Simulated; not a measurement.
**CuRhO2 under changes of volume**

One of the cells (11.713 Å³/atom); the others are scaled copies at fixed shape and fractional positions:

```
Rh Cu O
1.0
     1.53750    0.88768    5.72167
    -1.53750    0.88768    5.72167
     0.00000   -1.77535    5.72167
Rh Cu O
1 1 2
Direct
  0.50000 0.50000 0.50000
  0.00000 0.00000 0.00000
  0.88900 0.88900 0.88900
  0.11100 0.11100 0.11100
```

| Property | Result |
| --- | --- |
| Program | unnamed code |
| Functional | PBE |
| Potentials or basis | built-in PAW |
| Cutoff | 420 eV (not typed: the program's choice for these potentials) |
| k mesh | 10 × 10 × 10 |
| Occupations | fermi-dirac, width 0.05 eV |
| Spin | no spin polarisation |

| volume (Å³/atom) | energy over the lowest point (meV/atom) | pressure (GPa) | gap on the mesh (eV) | largest force (eV/Å) |
| --- | --- | --- | --- | --- |
| 11.011 | 68.38 | 21.4 | 0.88 | 2.028 |
| 11.245 | 41.10 | 16.0 | 0.84 | 1.836 |
| 11.479 | 21.38 | 11.1 | 0.81 | 1.659 |
| 11.713 | ? | ? | ? | ? |
| 11.948 | 1.49 | 2.8 | 0.74 | 1.344 |
| 12.182 | 0.00 | -0.7 | 0.71 | 1.204 |
| 12.416 | 3.32 | -3.8 | 0.69 | 1.075 |

Question: What does the run at 11.713 Å³/atom give?

Answer: Energy over the lowest point 8.42 meV/atom; pressure 6.7 GPa; gap on the mesh 0.77 eV; largest force 1.495 eV/Å.

Worked out: A Birch-Murnaghan fit of order 3 (a polynomial in V^(-2/3)) to the other rows has its minimum at 12.13 Å³/atom with B0 = V·E''(V) = 175 GPa and B' = 4.8 at fixed shape and positions, which overstates the stiffness. It gives 8.43 meV/atom at 11.713 Å³/atom, against the run's 8.42, and -dE/dV = 6.7 GPa, against 6.7. A straight line through the other rows of the gap, of slope -1.61 eV per unit of ln V, gives 0.78 eV, against the run's 0.77.

Energies are extrapolated to zero smearing.

Caveats: forces of over 1 eV/Å show positions far from the minimum, so gaps and moduli don't describe the material at rest.

A mesh can miss the band edges. Spin-orbit coupling on Rh is left out.

Timing: 7 timed runs behind this (PBE single point; inputs of 4 atoms) took 3.9 to 6.5 s of wall time each (median 5.6 s), on 2 threads of Intel Xeon at 2.7 GHz. Launch command: `dft run input.yaml --threads 2 --pin off --max-ram 5120MiB --backend cpu --events-out ev --progress --plain --runs-dir out`. The hosts were shared with other jobs. The program was a development build.
